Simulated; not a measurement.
The system is LiO.

```
CELL_PARAMETERS angstrom
2.53812 0.00000 0.00000
0.00000 2.53812 0.00000
0.00000 0.00000 2.53812
ATOMIC_POSITIONS crystal
O 0.00000 0.00000 0.00000
Li 0.50000 0.50000 0.50000
```

The cell comes from a database or a generator and needn't be the stable form of this composition.

* Program: an electronic-structure code
* Task: relaxation of cell and atoms
* Functional: BLYP
* Dispersion: D4
* Potentials or basis: built-in PAW
* Cutoff: 420 eV (not typed: the program's choice for these potentials)
* k mesh: 10 × 10 × 10
* Occupations: fermi-dirac, width 0.05 eV
* Spin: no spin polarisation

At the start: volume 8.18 Å³/atom.

Q: How do energy, volume and symmetry change on relaxing?

A: It ends after 7 steps and the volume is 7.64 Å³/atom (-6.6 %); space group Pm-3m (No. 221, to 0.05 Å).

The path:
| step | energy change (eV) | largest force (eV/Å) | volume (Å³) |
| --- | --- | --- | --- |
| 1 | 0.0000 | 0.0000 | 16.35 |
| 2 | -0.0142 | 0.0000 | 15.91 |
| 3 | -0.0231 | 0.0000 | 15.31 |
| 4 | -0.0229 | 0.0000 | 15.35 |
| 5 | -0.0193 | 0.0000 | 15.35 |
| 6 | -0.0198 | 0.0000 | 15.27 |
| 7 | -0.0195 | 0.0000 | 15.27 |

Final structure:
```xyz
2
Lattice="2.4811 0.0000 0.0000 0.0000 2.4811 0.0000 0.0000 0.0000 2.4811" Properties=species:S:1:pos:R:3 pbc="T T T"
O     0.0000    0.0000    0.0000
Li    1.2405    1.2405    1.2405
```

Caveat: the plane-wave basis is chosen anew once the cell has moved, so the energies of steps on either side of that aren't comparable; the pressure holds a Pulay correction of +0.8 GPa for the finite cutoff; an odd number of electrons without spin polarisation forces a metal; a magnetic or distorted state may lie lower; pairwise dispersion overbinds metals, which lowers pressure and volume; the PAW data sets come from PBE, with cores solved anew for the run's functional, which leaves a small shift of forces and pressure.

The BLYP+D4 cell relaxation behind this (2 atoms in its input) took 7.1 s of wall time on 2 threads of Intel Xeon at 2.7 GHz, with a peak memory of 0.31 GiB. The command was `dft run input.yaml --threads 2 --pin off --max-ram 5632MiB --backend cpu --events-out ev --progress --plain --runs-dir out`. The host was shared, so the time is rough. The program was a development build.
